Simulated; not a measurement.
## EuSi2Pd2 under changes of volume

One of the cells (17.865 Å³/atom); the others are scaled copies at fixed shape and fractional positions:

```
CELL_PARAMETERS angstrom
-2.11839 2.11839 4.97638
2.11839 -2.11839 4.97638
2.11839 2.11839 -4.97638
ATOMIC_POSITIONS crystal
Eu 0.00000 0.00000 0.00000
Pd 0.75000 0.25000 0.50000
Pd 0.25000 0.75000 0.50000
Si 0.37845 0.37845 0.00000
Si 0.62155 0.62155 0.00000
```

The cell is a database's computed one.

| Quantity | Value |
| --- | --- |
| Program | unnamed code |
| Functional | PBEsol |
| Potentials or basis | built-in PAW |
| Cutoff | 420 eV (not typed: the program's choice for these potentials) |
| k mesh | 9 × 9 × 9 |
| Occupations | fermi-dirac, width 0.05 eV |
| Spin | collinear spin, ferromagnetic start |
| Starting moments | [7.0, 0.0, 0.0, 0.0, 0.0] μB |

```csv
volume (Å³/atom),energy over the lowest point (meV/atom),pressure (GPa),moment (μB per cell),largest force (eV/Å)
16.794,5.77,4.1,6.77,0.285
17.151,0.00,1.2,6.79,0.157
17.508,?,?,?,?
17.865,6.54,-3.8,6.81,0.066
18.223,17.51,-5.9,6.83,0.164
18.580,32.83,-7.7,6.84,0.252
18.937,52.03,-9.4,6.85,0.334
```

Q: What does the run at 17.508 Å³/atom give?

A: Energy over the lowest point 0.49 meV/atom; pressure -1.5 GPa; moment 6.80 μB per cell; largest force 0.041 eV/Å.

Worked out: A Birch-Murnaghan fit of order 3 (a polynomial in V^(-2/3)) to the other rows has its minimum at 17.30 Å³/atom with B0 = V·E''(V) = 129 GPa and B' = 4.8 at fixed shape and positions, which overstates the stiffness. It gives 0.50 meV/atom at 17.508 Å³/atom, against the run's 0.49, and -dE/dV = -1.5 GPa, against -1.5. A straight line through the other rows of the moment, of slope 0.037 μB per Å³/atom, gives 6.80 μB, against the run's 6.80.

Energies are extrapolated to zero smearing.

Caveats: without U or exact exchange the f levels are misplaced, which can close gaps and shift moments and volumes; the PAW data sets come from PBE, with cores solved anew for the run's functional, which leaves a small shift of forces and pressure.

Timing: 7 timed runs behind this (PBEsol single point; inputs of 5 atoms) took 31 to 39 s of wall time each (median 32 s), on 2 threads of Arm Neoverse V1. Launch command: `dft run input.yaml --threads 2 --pin off --max-ram 5632MiB --backend cpu --events-out ev --progress --plain --runs-dir out`. The hosts were shared, and the program was a development build.
